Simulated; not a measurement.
Wanted: the native input for a run.

```
Task                : relaxation of cell and atoms
Functional          : PBEsol
Potentials or basis : built-in PAW
Cutoff              : 420 eV (not typed: the program's choice for these potentials)
k mesh              : 7 × 7 × 7
Occupations         : fermi-dirac, width 0.05 eV
Spin                : no spin polarisation
```

Crystal: SiS2.

```
CELL_PARAMETERS angstrom
-2.77961 2.77961 4.33698
2.77961 -2.77961 4.33698
2.77961 2.77961 -4.33698
ATOMIC_POSITIONS crystal
S 0.65799 0.62500 0.53299
S 0.37500 0.90799 0.03299
S 0.87500 0.34201 0.96701
S 0.09201 0.12500 0.46701
Si 0.00000 0.00000 0.00000
Si 0.75000 0.25000 0.50000
```

The cell comes from a database or a generator and needn't be the stable form of this composition.

These files were run (other wordings do the same):

input.yaml

```yaml
crystal:
  lattice:
    - [-2.7796146958, 2.7796146958, 4.3369798791]
    - [2.7796146958, -2.7796146958, 4.3369798791]
    - [2.7796146958, 2.7796146958, -4.3369798791]
  atoms:
    - { symbol: S, position: [0.65798887, 0.625, 0.53298887] }
    - { symbol: S, position: [0.375, 0.90798887, 0.03298887] }
    - { symbol: S, position: [0.875, 0.34201113, 0.96701113] }
    - { symbol: S, position: [0.09201113, 0.125, 0.46701113] }
    - { symbol: Si, position: [0.0, 0.0, 0.0] }
    - { symbol: Si, position: [0.75, 0.25, 0.5] }
hamiltonian:
  xc: pbesol
  pseudopotentials: { kind: paw }
kpoints:
  mp_grid: { grid: [7, 7, 7] }
scf:
  occupations: { method: fermi_dirac, width: 0.05 }
output:
  forces: true
  stress: true
  eigenvalues: true
  write_density: true
  write_potential: true
  elf: true
  volumetric_format: npy
relax:
  f_tol: 0.01
  max_steps: 40
  cell: { stress_tol: 0.05 }
```

Potentials or basis: built-in PAW.

Run with:

```console
$ dft run input.yaml --threads 2 --pin off --max-ram 5632MiB --backend cpu --events-out ev --progress --plain --runs-dir out
```

It gave:

```json
{"Relaxed volume": "21.73 Å³/atom", "Relaxed cell": "a = 5.798 Å, b = 5.798 Å, c = 5.798 Å, α = 123.26°, β = 123.26°, γ = 84.44°", "Space group after relaxing (to 0.05 Å)": "I-42d (No. 122)", "Energy gained by relaxing": "2.5 meV/atom", "Ionic steps": "4", "Pressure after relaxing": "0.0 GPa", "Band gap on the k mesh": "2.96 eV, indirect (least direct gap 3.01 eV)"}
```

Caveat: odd divisions of the mesh miss points on the zone boundary, where band edges often lie, so the gap on the mesh can be too wide; the plane-wave basis is chosen anew once the cell has moved, so the energies of steps on either side of that aren't comparable; the PAW data sets come from PBE, with cores solved anew for the run's functional, which leaves a small shift of forces and pressure.

Wall time 37 s on 2 threads of Intel(R) Xeon(R) Processor @ 2.70GHz, on a shared host, peak memory 0.46 GiB.
